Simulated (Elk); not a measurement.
# ScTe: near-edge spectrum at the Sc L2,3 edge

```
Sc Te
1.0
     4.16335    0.00000    0.00000
    -2.08168    3.60557    0.00000
     0.00000    0.00000    6.88288
Sc Te
2 2
Direct
  0.00000 0.00000 0.00000
  0.00000 0.00000 0.50000
  0.33333 0.66667 0.25000
  0.66667 0.33333 0.75000
```

Atoms are numbered in the order listed.

Structure from Materials Project entry mp-10026 (possibly hypothetical), not relaxed further.

All numbers below come from DFT, PBE, all-electron APW+lo, Dirac cores, scalar-relativistic bands with second-variational spin-orbit coupling (Elk 11.2.3 with local patches).

The runs use a Γ-centred 9×9×5 k mesh, Fermi–Dirac smearing of 0.272 eV, R·Kmax = 8 on the mean sphere radius, lmax = 10, no spin polarisation; no run of a second program bears this one out, and levels, gaps and moments can depend on Elk's basis and start; Elk's second-variational spin–orbit coupling lacks p1/2 local orbitals, so p splittings of heavy atoms come out low, by 10 to 20 %.

The Sc 2p shell is put among the bands by a local orbital, and Im ε is summed over dipole transitions between independent particles: no core hole and no many-body shifts, Lorentzian width 0.27 eV, then smoothed by a Gaussian of σ = 0.45 eV. The mean is that of the xx, yy and zz components. Energies count from the threshold (the core level to the lowest empty state), 382 eV on the Kohn–Sham scale; measured edges lie higher. Transitions from the deeper spin–orbit partner start 4.6 eV higher, and overlap the range shown. Heights depend on the basis, and the smearing of the occupations adds weight just under the threshold. Peak positions grow less certain, by 1 to 2 eV, past some 12 eV over an onset, and fine ripples come from the finite k mesh.

Task: Where do the distinct peaks (prominence of 5 units or more within the range shown) of the orientation-averaged spectrum lie (height, with the largest as 100)?

Result: 1.7 eV (100), 6.2 eV (71).

Task: Tabulate the spectrum, scaled to 100 at the maximum of the mean.

Result: 
```
E − threshold (eV)  mean  E ∥ x  E ∥ y  E ∥ z
              -1.5     4      4      4      4
              -0.7    11     11     11     11
               0.1    35     36     36     31
               0.9    77     82     82     68
               1.7   100    101    101     97
               2.5    80     77     77     87
               3.3    49     47     47     53
               4.1    32     32     32     33
               4.9    40     41     41     37
               5.7    62     65     65     57
               6.5    69     69     69     69
               7.3    51     49     49     54
               8.1    33     31     31     35
               8.9    23     22     22     24
               9.7    23     23     23     23
              10.5    26     26     26     26
              11.3    26     26     26     25
              12.1    21     22     22     20
              12.9    18     18     18     17
              13.7    18     18     18     17
              14.5    17     17     17     18
              15.3    17     16     16     18
              16.1    18     18     18     19
              16.8    17     17     17     17
              17.6    15     15     15     15
```

Cost: the Elk run behind this (4 atoms in its input) took 22 min of wall time on one thread (processor not recorded).
